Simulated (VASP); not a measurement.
Runs of VASP 6.6.1 on MgTe. It takes space group P6_3mc (No. 186, hexagonal). Conventional cell: a = 4.520 Å, b = 4.520 Å, c = 7.330 Å, α = 90.00°, β = 90.00°, γ = 120.00°. Te (site symmetry 3m) is surrounded by 4 Mg at 2.74 to 2.82 Å. Mg (site symmetry 3m) is surrounded by 4 Te at 2.74 to 2.82 Å. 

| task | level | potentials or basis | spin | cell | k mesh | cutoff (eV) | grid for exact exchange (PRECFOCK) | exchange at q = 0 | mesh quality | gap on the mesh (eV) | pressure (GPa) | relaxed volume (Å³/atom) |
| --- | --- | --- | --- | --- | --- | --- | --- | --- | --- | --- | --- | --- |
| band structure | SCAN0 | VASP PAW PBE potentials, release 64 (Te, Mg) | off | as given | 4 × 4 × 2 | 520 | Normal | truncated | coarse | 4.31 | (a) | - |
| relaxation of cell and atoms | LDA | VASP PAW LDA potentials, release 64 (Te, Mg) | off | relaxed | 7 × 7 × 4 | 600 | - | - | not flagged | (c) | 0.0 | 32.27 |
| band structure | LDA | VASP PAW LDA potentials, release 64 (Te, Mg) | off | as given | 7 × 7 × 4 | 520 | - | - | not flagged | (b) | - | - |
| band structure | PBEsol | VASP PAW PBE potentials, release 64 (Te, Mg) | off | as given | 7 × 7 × 4 | 520 | - | - | not flagged | 2.44 | - | - |
| relaxation of cell and atoms | PBEsol | VASP PAW PBE potentials, release 64 (Te, Mg) | off | relaxed | 7 × 7 × 4 | 600 | - | - | not flagged | 2.39 | 0.0 | 33.40 |

Alike in all rows: smearing fermi-dirac 0.05 eV.

Estimate the missing entries.

(a) 0.9; (b) 2.34; (c) 2.45.

Caveats: some runs use coarse meshes; spin-orbit coupling is left out, which moves the levels of the heavy elements; the PAW data sets were made with another functional, which shifts forces and pressure a little (some runs).

A k mesh can miss the band edges, and the runs leave out spin-orbit coupling on Te.

Runs at the PBE level aren't shown here.

Wall time of the runs with 4 atoms in the input: LDA band structure, 2.3 min; PBEsol cell relaxation, 3 min; LDA cell relaxation, 3 min; PBEsol band structure, 3.2 min; SCAN0 band structure, 42 min. They ran on one MPI rank of Intel Xeon Platinum 8259CL (Skylake/Cascade Lake) or Intel Xeon Platinum 8375C (Ice Lake). Launch command: `mpirun -np 1 vasp_std > vasp.out`. This isn't a like-for-like benchmark. The hosts were shared, so the times are rough.
